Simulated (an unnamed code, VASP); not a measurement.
**TiO2 (Rutile) in two plane-wave programs**

Wanted: the spread between two codes on one cell, functional and k mesh. The cell is taken from a series of runs on this material, whose earlier steps may have relaxed, scaled, displaced or heated it; both programs get it as it stands.

Program: the unnamed code. Level of theory: plane waves, with VASP 6.6.1 beside it; PBEsol. Results are calculated unless marked as measured.

## 1. Set-up

The structure is tetragonal, space group P4_2/mnm (No. 136). The conventional cell has a = 4.591 Å, b = 4.591 Å, c = 2.939 Å, α = 90.00°, β = 90.00°, γ = 90.00°. Nearest to Ti lie 6 O at 1.94 to 1.98 Å. Nearest to O lie 3 Ti at 1.94 to 1.98 Å. Farther neighbours and most contacts between anions are not listed.

Coordinates:

```xyz
6
Lattice="4.5913 0.0000 0.0000 0.0000 4.5913 0.0000 0.0000 0.0000 2.9393" Properties=species:S:1:pos:R:3 pbc="T T T"
Ti    0.0000    0.0000    0.0000
Ti    2.2956    2.2956    1.4696
O     1.3976    1.3976    0.0000
O     0.8981    3.6932    1.4696
O     3.1937    3.1937    0.0000
O     3.6932    0.8981    1.4696
```

## 2. VASP: single point, PBEsol

With cell and atoms fixed, the geometry can't cause a difference; cores, projectors, grids and the points listed under the comparison can.

Lines of VASP's logs that name or quote its potential files are left out.

INCAR reads:

```
SYSTEM = TiO2
PREC = Accurate
ENCUT = 520
EDIFF = 1E-06
NELM = 120
ISMEAR = 0
SIGMA = 0.01
LREAL = .FALSE.
ALGO = Normal
GGA = PS
NBANDS = 30
LASPH = .TRUE.
LORBIT = 11
LWAVE = .FALSE.
LCHARG = .FALSE.
ISIF = 2
GGA_COMPAT = .FALSE.
EFERMI = MIDGAP
KPAR = 2
```

POSCAR reads:

```
TiO2
1.0
    4.5912655999      0.0000000000      0.0000000000
    0.0000000000      4.5912655999      0.0000000000
    0.0000000000      0.0000000000      2.9392943714
Ti O
2 4
Direct
    0.0000000000      0.0000000000      0.0000000000
    0.5000000000      0.5000000000      0.5000000000
    0.3043975377      0.3043975377      0.0000000000
    0.1956024623      0.8043975377      0.5000000000
    0.6956024623      0.6956024623      0.0000000000
    0.8043975377      0.1956024623      0.5000000000
```

KPOINTS reads:

```
Automatic mesh
0
Gamma
5 5 8
0 0 0
```

Potentials, in the order of the species: Ti_sv and O (PBE family, release 64).

The run is started by

```console
$ mpirun -np 2 vasp_std
```

Numbers of over 12 decimals in the logs are rounded to 6 here.

Log:

```text
[banner, memory and clock lines left out]
running    2 mpi-ranks, on    1 nodes
 distrk:  each k-point on    1 cores,    2 groups
 distr:  one band on    1 cores,    1 groups

 POSCAR found type information on POSCAR TiO
 POSCAR found :  2 types and       6 ions
|                                                                             |
|               ----> ADVICE to this user running VASP <----                  |
|                                                                             |
|     You enforced a specific xc type in the INCAR file but a different       |
|     [... a line on the potential file left out ...]
|     I HOPE YOU KNOW WHAT YOU ARE DOING!                                     |
|                                                                             |

 LDA part: xc-table for (Slater+PW92), standard interpolation
 POSCAR, INCAR and KPOINTS ok, starting setup
 FFT: planning ... GRIDC
 FFT: planning ... GRID_SOFT
 FFT: planning ... GRID
 WAVECAR not read
 entering main loop
       N       E                     dE             d eps       ncg     rms          rms(c)
DAV:   1     0.660401240113E+03    0.66040E+03   -0.24664E+04  1800   0.189E+03
DAV:   2     0.369814394226E+02   -0.62342E+03   -0.59355E+03  1900   0.557E+02
DAV:   3    -0.677451525456E+02   -0.10473E+03   -0.10188E+03  2704   0.205E+02
DAV:   4    -0.723942864173E+02   -0.46491E+01   -0.46429E+01  2494   0.434E+01
DAV:   5    -0.725728886384E+02   -0.17860E+00   -0.17857E+00  2426   0.725E+00    0.316E+01
DAV:   6    -0.566310998531E+02    0.15942E+02   -0.95314E+01  2254   0.963E+01    0.116E+01
DAV:   7    -0.563214184807E+02    0.30968E+00   -0.13835E+01  2162   0.310E+01    0.840E+00
DAV:   8    -0.563454707195E+02   -0.24052E-01   -0.41321E+00  2154   0.204E+01    0.478E+00
DAV:   9    -0.560920490125E+02    0.25342E+00   -0.15014E+00  2152   0.119E+01    0.108E+00
DAV:  10    -0.561025167903E+02   -0.10468E-01   -0.11395E-01  2232   0.262E+00    0.522E-01
DAV:  11    -0.560983406808E+02    0.41761E-02   -0.17539E-02  2224   0.947E-01    0.821E-02
DAV:  12    -0.560985840272E+02   -0.24335E-03   -0.14723E-03  2050   0.414E-01    0.170E-01
DAV:  13    -0.560983168797E+02    0.26715E-03   -0.88179E-04  2210   0.290E-01    0.308E-02
DAV:  14    -0.560983168984E+02   -0.18648E-07   -0.46084E-05  2332   0.557E-02    0.100E-02
DAV:  15    -0.560983177001E+02   -0.80170E-06   -0.50198E-06  2066   0.139E-02
   1 F= -.56098318E+02 E0= -.56098318E+02  d E =0.000000E+00
```

OUTCAR, selected parts (step 2):

```text
ion  position               nearest neighbor table
   1  0.000  0.000  0.000-   4 1.94   6 1.94   4 1.94   6 1.94   5 1.98   3 1.98
   2  0.500  0.500  0.500-   3 1.94   5 1.94   3 1.94   5 1.94   4 1.98   6 1.98
   3  0.304  0.304  0.000-   2 1.94   2 1.94   1 1.98
   4  0.196  0.804  0.500-   1 1.94   1 1.94   2 1.98
   5  0.696  0.696  0.000-   2 1.94   2 1.94   1 1.98
   6  0.804  0.196  0.500-   1 1.94   1 1.94   2 1.98

  LATTYP: Found a simple tetragonal cell.
 ALAT       =     4.5912655999
 C/A-ratio  =     0.6401926239

 Subroutine GETGRP returns: Found 16 space group operations
 (whereof  8 operations were pure point group operations)

The static configuration has the point symmetry D_2h.
 The point group associated with its full space group is D_4h.

 Found     30 irreducible k-points:

   k-points           NKPTS =     30   k-points in BZ     NKDIM =     30   number of bands    NBANDS=     30

   dimension x,y,z NGX =    36 NGY =   36 NGZ =   24
   dimension x,y,z NGXF=    72 NGYF=   72 NGZF=   48

   ENCUT  =  520.0 eV  38.22 Ry    6.18 a.u.   8.54  8.54  5.47*2*pi/ulx,y,z

   NELECT =      48.0000    total number of electrons

 k-points in reciprocal lattice and weights: Automatic mesh
   0.00000000  0.00000000  0.00000000       0.005
   0.20000000  0.00000000  0.00000000       0.020
   0.40000000  0.00000000  0.00000000       0.020
   0.20000000  0.20000000  0.00000000       0.020
   0.40000000  0.20000000  0.00000000       0.040
   0.40000000  0.40000000  0.00000000       0.020
   0.00000000  0.00000000  0.12500000       0.010
   0.20000000  0.00000000  0.12500000       0.040
   0.40000000  0.00000000  0.12500000       0.040
[...]
0.40000000  0.20000000  0.50000000       0.040
   0.40000000  0.40000000  0.50000000       0.020

 average (electrostatic) potential at core
       1 -75.9020       2 -75.9020       3 -69.2309       4 -69.2309       5 -69.2309
       6 -69.2309

 E-fermi :   5.7205

 k-point     1 :       0.0000    0.0000    0.0000
  band No.  band energies     occupation
    ...
     20       2.8315      2.00000
     21       4.1157      2.00000
     22       4.3444      2.00000
     23       4.3444      2.00000
     24       4.8009      2.00000
     25       6.6400      0.00000
     26       6.9200      0.00000
     27       7.2178      0.00000
     28       7.3137      0.00000
     29       7.3137      0.00000
    ...

 k-point     2 :       0.2000    0.0000    0.0000
  band No.  band energies     occupation
    ...
     20       2.8525      2.00000
     21       3.6468      2.00000
     22       3.8657      2.00000
     23       4.0513      2.00000
     24       4.6524      2.00000
     25       6.8537      0.00000
     26       7.1800      0.00000
     27       7.4707      0.00000
     28       7.5022      0.00000
     29       7.5284      0.00000
    ...

 k-point     3 :       0.4000    0.0000    0.0000
  band No.  band energies     occupation
    ...
     20       2.2758      2.00000
     21       3.0039      2.00000
     22       3.3805      2.00000
     23       3.9114      2.00000
     24       4.2444      2.00000
     25       7.2057      0.00000
     26       7.3683      0.00000
     27       7.7699      0.00000
     28       7.8263      0.00000
     29       8.0875      0.00000
    ...

  Total        0.2296060      0.2296060      0.3325586      0.0000000      0.0000000      0.0000000
  in kB        5.9372584      5.9372584      8.5994544      0.0000000      0.0000000      0.0000000
  external PRESSURE =       6.8246571 kB  Pullay stress =       0.0000000 kB

  energy-cutoff  :      520.00
  volume of cell :       61.96
      direct lattice vectors                 reciprocal lattice vectors
     4.591265600  0.000000000  0.000000000     0.217804868  0.000000000  0.000000000
     0.000000000  4.591265600  0.000000000     0.000000000  0.217804868  0.000000000
     0.000000000  0.000000000  2.939294371     0.000000000  0.000000000  0.340217710

 POSITION                                       TOTAL-FORCE (eV/Angst)
 -----------------------------------------------------------------------------------
      0.00000      0.00000      0.00000         0.000000      0.000000     -0.000000
      2.29563      2.29563      1.46965         0.000000      0.000000     -0.000000
      1.39757      1.39757      0.00000        -0.013397     -0.013397     -0.000000
      0.89806      3.69320      1.46965         0.013397     -0.013397     -0.000000
      3.19370      3.19370      0.00000         0.013397      0.013397      0.000000
      3.69320      0.89806      1.46965        -0.013397      0.013397     -0.000000
 -----------------------------------------------------------------------------------
    total drift:                                0.000000      0.000000      0.000000

  FREE ENERGIE OF THE ION-ELECTRON SYSTEM (eV)
  ---------------------------------------------------
  free  energy   TOTEN  =       -56.0983177001 eV

  energy  without entropy=      -56.0983177001  energy(sigma->0) =      -56.09831770

 total charge
# of ion       s       p       d       tot
------------------------------------------
    1        2.227   6.312   1.740  10.279
    2        2.227   6.312   1.740  10.279
    3        1.568   3.486   0.000   5.054
    4        1.568   3.486   0.000   5.054
    5        1.568   3.486   0.000   5.054
    6        1.568   3.486   0.000   5.054
--------------------------------------------------
tot         10.726  26.569   3.480  40.776

[... 3 further parts left out ...]
```

This run has no spin polarisation, so a moment on Ti, if there is one, isn't seen.

## 3. The unnamed code: single point, PBEsol

The unnamed code runs on its PAW soft_1 files.

The same cell, functional and mesh now go to the unnamed code, which takes its cutoff from its data sets.

input.yaml reads:

```yaml
crystal:
  lattice:
    - [4.5912655999, 0.0, 0.0]
    - [0.0, 4.5912655999, 0.0]
    - [0.0, 0.0, 2.9392943714]
  atoms:
    - { symbol: Ti, position: [0.0, 0.0, 0.0] }
    - { symbol: Ti, position: [0.5, 0.5, 0.5] }
    - { symbol: O, position: [0.3043975377, 0.3043975377, 0.0] }
    - { symbol: O, position: [0.1956024623, 0.8043975377, 0.5] }
    - { symbol: O, position: [0.6956024623, 0.6956024623, 0.0] }
    - { symbol: O, position: [0.8043975377, 0.1956024623, 0.5] }
kpoints:
  mp_grid: { grid: [5, 5, 8] }
  band_path:
    path:
      - [[0.0, 0.0, 0.0], [0.0, 0.5, 0.0], [0.5, 0.5, 0.0], [0.0, 0.0, 0.0], [0.0, 0.0, 0.5], [0.0, 0.5, 0.5], [0.5, 0.5, 0.5], [0.0, 0.0, 0.5]]
      - [[0.0, 0.5, 0.0], [0.0, 0.5, 0.5]]
      - [[0.5, 0.5, 0.0], [0.5, 0.5, 0.5]]
    npoints: 6
scf:
  occupations: { method: fixed }
  n_extra_bands: 10
hamiltonian:
  xc: pbesol
  pseudopotentials: { kind: paw, paw: { folder: soft_1 }, xc_functional: pbe }
output:
  optics:
    e_range: [0, 14]
    de: 0.025
    sigma: 0.1
    nscf_kmesh: { grid: [6, 6, 10] }
    kdotp_interpolation: "on"
    bands: { spectra_wanted_up_to: 14 }
  write_bands: true
```

The run is started by

```console
$ dft run input.yaml --threads 4 --pin off --max-ram 8192MiB --backend cpu --events-out ev --progress --plain --runs-dir out
```

Log:

```text
scf.n_extra_bands = 10 over 24 filled bands (N_el = 48.0): the run solves 34 bands
Engine: dft, x86_64-unknown-linux-gnu
Pseudopotentials: kind: paw
Pseudopotential: Ti, paw, valence charge 12, recommended cutoff 420 eV (normal), soft_1/Ti.paw
Pseudopotential: O, paw, valence charge 6, recommended cutoff 420 eV (normal), soft_1/O.paw
Functional definition: PBEsol
  exchange = pbesol_x
  correlation = pbesol_c
Crystal: 6 atoms, lattice volume = 61.960 Å³
Basis set: ecut = 420 eV, 1185 PW (Γ)
Bands: 34, of which v1, the nominal top of the filled ones, is band 24 counted from 1 (23 counted from 0)
Symmetry: 16 space group operations
Space group: P42/mnm (ITA 136), of the structure as read, at distance tolerance 4.0e-5 Å
k-points: 30 of 200
Non-local potential: Ti, projectors of the file, l = 0: 3, l = 1: 2, l = 2: 3, l = 3: 1
Non-local potential: O, projectors of the file, l = 0: 2, l = 1: 2, l = 2: 1
PAW form: soft (Blöchl's): semilocal exchange-correlation on the pseudo side does not see the compensation charge
PAW frozen core: Ti, regenerated for the run's functional, and the local potential with it (the file was generated under x = pbe(κ = 0.804, μ = 0.219515), c = pbe(β = 0.066725))
PAW frozen core: O, regenerated for the run's functional, and the local potential with it (the file was generated under x = pbe(κ = 0.804, μ = 0.219515), c = pbe(β = 0.066725))
PAW one-centre angular grid: Ti, 590 points (default); XC on 64 Gauss nodes
PAW one-centre angular grid: O, 110 points (default); XC on 64 Gauss nodes
Initial density: superposition of atomic densities (chi_scale 0.1, normalization cell, long waves kept (reshape's long-wave potential 0.00 eV rms))
Initial wavefunctions: pseudopotential atomic-orbital guess
Functional: x = pbesol(κ = 0.804, μ = 0.123457), c = pbesol(β = 0.046)
SCF iter   1: F=—  HF=-7199.762120 eV  |F-HF|=—  |Δ(HF+E_count)|=         —  Δρ=5.54e-2  dr2=1.77e0  ethr=3.10e-3  ⟨swp⟩=4.0  Hψ=3093  notcnv=0  defer=185
preconditioner: auto → Resta (q_TF=auto, 2.615 Å⁻¹)  ε∞=7.1  [insulator: Δε(μ)=1.970 eV  Ē_g=10.846 eV  n_scr=18 (ndim 8)  ℏωp=26.7 eV  f_vac=0.000  ε∞_Penn≈7.1]
SCF iter   2: F=—  HF=-7199.675995 eV  |F-HF|=—  |Δ(HF+E_count)|=   8.61e-2  Δρ=3.37e-2  dr2=5.48e-1  ethr=3.10e-3  ⟨swp⟩=2.0  Hψ=1415  notcnv=0  defer=155
SCF iter   3: F=—  HF=-7199.652120 eV  |F-HF|=—  |Δ(HF+E_count)|=   2.39e-2  Δρ=2.09e-2  dr2=2.85e-1  ethr=1.14e-3  ⟨swp⟩=2.0  Hψ=1369  notcnv=0  defer=180
SCF iter   4: F=—  HF=-7199.621781 eV  |F-HF|=—  |Δ(HF+E_count)|=   3.03e-2  Δρ=3.95e-3  dr2=9.51e-3  ethr=5.93e-4  ⟨swp⟩=2.0  Hψ=1507  notcnv=0  defer=178
SCF iter   5: F=—  HF=-7199.625680 eV  |F-HF|=—  |Δ(HF+E_count)|=   3.90e-3  Δρ=1.43e-3  dr2=1.48e-3  ethr=1.98e-5  ⟨swp⟩=2.5  Hψ=1420  notcnv=0  defer=240
SCF iter   6: F=—  HF=-7199.626186 eV  |F-HF|=—  |Δ(HF+E_count)|=   5.06e-4  Δρ=2.55e-4  dr2=3.28e-5  ethr=3.07e-6  ⟨swp⟩=2.0  Hψ=1323  notcnv=0  defer=240
SCF iter   7: F=—  HF=-7199.626213 eV  |F-HF|=—  |Δ(HF+E_count)|=   2.71e-5  Δρ=5.21e-5  dr2=1.66e-6  ethr=6.82e-8  ⟨swp⟩=2.0  Hψ=1381  notcnv=0  defer=111
SCF iter   8: F=—  HF=-7199.626214 eV  |F-HF|=—  |Δ(HF+E_count)|=   6.71e-7  Δρ=1.41e-5  dr2=1.10e-7  ethr=3.45e-9  ⟨swp⟩=2.8  Hψ=1739  notcnv=0  defer=111
SCF iter   9: F=—  HF=-7199.626214 eV  |F-HF|=—  |Δ(HF+E_count)|=   2.74e-9  Δρ=1.96e-6  dr2=1.84e-9  ethr=2.29e-10  ⟨swp⟩=2.1  Hψ=1133  notcnv=0  defer=111
SCF iter  10: F=—  HF=-7199.626214 eV  |F-HF|=—  |Δ(HF+E_count)|=  3.27e-10  Δρ=4.37e-7  dr2=1.03e-10  ethr=3.83e-12  ⟨swp⟩=2.5  Hψ=1573  notcnv=0  defer=111
SCF iter  11: F=-7199.626214 eV  HF=-7199.626214 eV  |F-HF|=2.73e-12  |Δ(HF+E_count)|=  1.82e-12  Δρ=1.06e-7  dr2=5.79e-12  ethr=1.00e-12  ⟨swp⟩=8.0  Hψ=3168  notcnv=0
SCF 1 converged in 11 iterations: F = -7199.626214 eV  dr2 = 5.79e-12
  greatest PAW one-centre occupation: 0.998 electrons in one spin orbital (limit 2), on the Ti atom at site 1 (counted from 0), in its partial waves of l = 0
NSCF: frozen V_eff on 57 k-points
NSCF: frozen V_eff on 60 k-points
output.optics: what the bands over the 47 summed would add to eps1, eps2 and the energy-loss function is held between a lower and an upper bound (13 Lanczos steps). eps1, eps2 and their loss function (loss_summed_bands) are given on every row as the summed bands alone make them. Along an axis, on a row where the two bounds hold the loss function to about 1 % of the greater of itself and 0.5 % of |1/eps|, its cell (loss_completed) is given, with the completed eps1 and eps2 that it is formed of (a cell that is left empty reads nan in the table and null in the record). The two bounds hold it so along every axis on all 561 rows up to 14.000 eV. [rest of the remark cut]
SCF converged after 11 iterations
Free energy (F): -7199.626214 eV
Harris-Foulkes:  -7199.626214 eV  (|F-HF|=2.73e-12)
Internal energy: -7199.626214 eV  (E = F + TS)
E sigma→0 (E₀):  -7199.626214 eV
Fermi energy:    9.036034 eV
--- Per-component energies (eV) ---
  E_band       = -392.815925
  E_kinetic    = 1229.715476
  E_local      = -3179.706098  (includes V_loc(G=0)·N_el)
  E_nonlocal   = 326.966361
  E_hartree    = 1198.346597
  E_xc         = -514.717554
  E_vxc        = -654.792162  (∫ρ·V_xc dr)
  E_paw        = -2656.967797  (= ΣΔE_a)
  E_vpaw       = -511.695583  (= ΣTr[D̂ρ^β])
  E_aug_tail   = 0.002914  (compensation charges beyond the density's cutoff)
  E_ewald      = -3603.686035
  E_core_change = 0.419921  (= ΣΔE_core)
  E_smearing   = -0.000000  (= −TS)
  E_closure    = 0.000000  (closes the sum)
  Σ components = -7199.626214   (vs F -7199.626214, Δ=0.00e0)
--- Band table (eV; the first three rows and the last of 30) ---
  k-point 0: bands = [... 20 lower, 8.3654, 8.5932, 8.5932, 9.0360, 10.9073, 11.1854, 11.4818, 11.5787, ... 6 higher]
  k-point 1: bands = [... 20 lower, 7.7164, 8.2763, 8.2763, 8.9596, 11.2940, 11.3447, 11.3754, 11.7782, ... 6 higher]
  k-point 2: bands = [... 20 lower, 7.2416, 7.5311, 7.5311, 8.5695, 11.2866, 11.6141, 11.9179, 12.2157, ... 6 higher]
  k-point 29: bands = [... 20 lower, 7.6163, 7.7053, 8.2061, 8.3219, 11.3202, 11.6956, 12.2444, 12.3376, ... 6 higher]
```

Wall time 22 s (4 threads of Intel Xeon Platinum 8259CL at 2.50GHz (Skylake/Cascade Lake), shared host); peak memory 1.2 GiB.

Reading the cycles: dr2 is the Hartree energy of the density residual (eV), the measure of convergence; HF is the Harris–Foulkes estimate of the energy, which meets the free energy F at convergence.

## 4. Differences

Known differences besides the potentials themselves: fixed occupations in the unnamed code, narrow Gaussian smearing in VASP; the cutoff is 420 eV in the unnamed code and 520 eV in VASP; the unnamed code makes its cores anew for this functional, VASP keeps those of its PBE data sets. Total energies have different zeros and are not compared.

The two programs side by side:

```csv
quantity,unnamed code,VASP,difference
gap on the k mesh (eV),1.871,1.839,+0.032
```

A gap on the mesh is an upper bound, since the band edges may lie between its points.

## 5. What came out

```yaml
difference_in_gap_on_the_k_mesh_single_point_pbesol: 0.032 eV
```

**Reading.** The difference in gap on the k mesh is 0.032 eV (single point, PBEsol), within the 0.08 eV picked in this series as the mark of a large difference. How closely two codes agree says nothing of how well the functional describes the real material.

[Lines on the potential files, build, host, timing and source positions are cut from VASP's logs without a mark.]

[Logs are printed without paths, hosts, clocks, repeated set-up lines and the standing remarks that a program may print on its own settings, such as how far it seeks lower states.]

[Hosts, paths, dates, database ids (printed as entryN), source tags and the programs' standing remarks are cut or masked in the printed files.]

[VASP runs that did not converge can be left out without a line of their own.]
